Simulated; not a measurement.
A first try at a convergence test of the plane-wave cutoff of YAl2, space group Fd-3m, using the Python package of the program (0.2.0).

`ecut_yal2.py`:
```python
"""Cutoff test for YAl2."""

import logging
import sys

import dft as az
import numpy as np
from tabulate import tabulate

logging.basicConfig(stream=sys.stdout, format="[%(levelname)s] %(message)s")
log = logging.getLogger("calc")
log.setLevel(logging.INFO)

vectors = np.array([
    [0.0, 3.924437, 3.924437],
    [3.924437, 0.0, 3.924437],
    [3.924437, 3.924437, 0.0],
])
xtal = (
    az.Lattice.of(vectors)
    .atom("Y", (0.75, 0.75, 0.75))
    .atom("Y", (0.5, 0.5, 0.5))
    .atom("Al", (0.125, 0.625, 0.125))
    .atom("Al", (0.125, 0.125, 0.625))
    .atom("Al", (0.625, 0.125, 0.125))
    .atom("Al", (0.125, 0.125, 0.125))
)

calc = (
    xtal.calculation()
    .scf(tolerance=1e-10, max_iterations=55)
    .functional(az.Functional.LDA)
    .kpoints(1, 1, 1)
    .occupations("fermi_dirac", width=0.1)
)

rows = []
for value in [250, 325, 400, 475]:
    report = calc.basis(value).run(threads=1, pin="off").report
    rows.append((value, report["free_energy_ev"] / len(report["lattice"]["sites"]), report["n_iterations"], report["n_pw"]))

print(tabulate(rows, headers=["cutoff (eV)", "F/atom (eV)", "iterations", "plane waves"], floatfmt=".4f", tablefmt="github"))

# differences from the last row
for row in rows[:-1]:
    shift = 1000 * (row[1] - rows[-1][1])
    log.info(f"{row[0]}: {shift:+.2f} meV/atom" + ("  (within 1 meV)" if abs(shift) < 1 else ""))
```

```console
$ python ecut_yal2.py
DeckWarning: basis.ecutwfc = 250 eV is below the records' recommended 420 eV, and the density's cutoff is lower with it unless basis.ecutrho_ratio is high enough to keep the records' density cutoff: compare with a run at a higher cutoff
DeckWarning: basis.ecutwfc = 325 eV is below the records' recommended 420 eV, and the density's cutoff is lower with it unless basis.ecutrho_ratio is high enough to keep the records' density cutoff: compare with a run at a higher cutoff
DeckWarning: basis.ecutwfc = 400 eV is below the records' recommended 420 eV, and the density's cutoff is lower with it unless basis.ecutrho_ratio is high enough to keep the records' density cutoff: compare with a run at a higher cutoff
|   cutoff (eV) |   F/atom (eV) |   iterations |   plane waves |
|---------------|---------------|--------------|---------------|
|           250 |    -1590.9593 |            9 |          1067 |
|           325 |    -1591.0973 |            9 |          1639 |
|           400 |    -1591.1062 |           11 |          2133 |
|           475 |    -1591.1073 |           10 |          2741 |
[INFO] 250: +147.96 meV/atom
[INFO] 325: +9.93 meV/atom
[INFO] 400: +1.07 meV/atom
```
(Warnings from the package without file and line.)

No error stopped it. What is wrong with the input all the same?

The fault: a single k-point is too coarse for this small cell. The change:

```diff
--- before
+++ after
@@ -32,3 +32,3 @@
     .functional(az.Functional.LDA)
-    .kpoints(1, 1, 1)
+    .kpoints(mesh=(5, 5, 5))
     .occupations("fermi_dirac", width=0.1)
```

After the fix:

Output of `python ecut_yal2.py`:
```text
DeckWarning: basis.ecutwfc = 250 eV is below the records' recommended 420 eV, and the density's cutoff is lower with it unless basis.ecutrho_ratio is high enough to keep the records' density cutoff: compare with a run at a higher cutoff
DeckWarning: basis.ecutwfc = 325 eV is below the records' recommended 420 eV, and the density's cutoff is lower with it unless basis.ecutrho_ratio is high enough to keep the records' density cutoff: compare with a run at a higher cutoff
DeckWarning: basis.ecutwfc = 400 eV is below the records' recommended 420 eV, and the density's cutoff is lower with it unless basis.ecutrho_ratio is high enough to keep the records' density cutoff: compare with a run at a higher cutoff
|   cutoff (eV) |   F/atom (eV) |   iterations |   plane waves |
|---------------|---------------|--------------|---------------|
|           250 |    -1590.8713 |            8 |          1067 |
|           325 |    -1590.9853 |            7 |          1639 |
|           400 |    -1590.9969 |            7 |          2133 |
|           475 |    -1590.9978 |            7 |          2741 |
[INFO] 250: +126.50 meV/atom
[INFO] 325: +12.52 meV/atom
[INFO] 400: +0.84 meV/atom  (within 1 meV)
```
(Warnings from the package without file and line.)

Notes:
- The mesh is modest for a metal, so energies can be off by several to tens of meV an atom and pressures by half a GPa or more; differences at equal mesh fare better.
- The structure comes from a database of computed cells and needn't be a stable or known phase.
- Shifts are counted from the last row, which is itself no proven limit.
- The whole script took 6.5 s on 1 thread of Arm Neoverse V1, on a shared host, peak memory 0.42 GiB.
